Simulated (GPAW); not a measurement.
TaS2:

```
Ta S
1.0
     3.33852    0.00000    0.00000
    -1.66926    2.89124    0.00000
     0.00000    0.00000   12.55107
Ta S
2 4
Direct
  0.00000 0.00000 0.75000
  0.00000 0.00000 0.25000
  0.33333 0.66667 0.37347
  0.66667 0.33333 0.87347
  0.66667 0.33333 0.62653
  0.33333 0.66667 0.12653
```

The cell is a database's computed one.

Program: GPAW 26.7.0. Alike in all runs: task band structure; spin SOC, no magnetisation; cell as given; k mesh 6 × 6 × 2; cutoff (eV) 600; smearing fermi-dirac 0.05 eV; the mesh is coarse, so values aren't converged.

Order these runs on this cell by their pressure, lowest first.
A. level TASK; potentials or basis GPAW PAW data sets (gpaw-data 1.2.1), pw; band points 100; spin axis theta (degrees) 0; spin axis phi (degrees) 0
B. level revPBE; potentials or basis the program's PAW data sets (release 1.2.1) made for this functional, pw; band points 80; spin axis theta (degrees) 54.7; spin axis phi (degrees) 45
C. level M06-L; potentials or basis GPAW PAW data sets (gpaw-data 1.2.1), pw; band points 100; spin axis theta (degrees) 54.7; spin axis phi (degrees) 45

C (-0.6 GPa), B (3.7 GPa), A (6.4 GPa).

Caveats: all runs use coarse meshes; spin-orbit coupling was added after a scalar SCF, so levels and gaps hold it while energy, forces, pressure and moments don't; the PAW data sets were made with another functional, which shifts forces and pressure a little (some runs); this functional lacks dispersion, which binds the layers, so the pressure and a relaxed spacing across them are unreliable (some runs).

Wall-clock times with 6 atoms in the input: revPBE band structure, 2 min on one thread of AMD EPYC 9R14 (Zen 4); M06-L band structure, 6.8 min on one thread of Intel Xeon 6975P-C (Granite Rapids); TASK band structure, 7.6 min on one thread of Intel Xeon Platinum 8488C (Sapphire Rapids). This isn't a like-for-like benchmark. The hosts were shared with other jobs, which can slow a run.
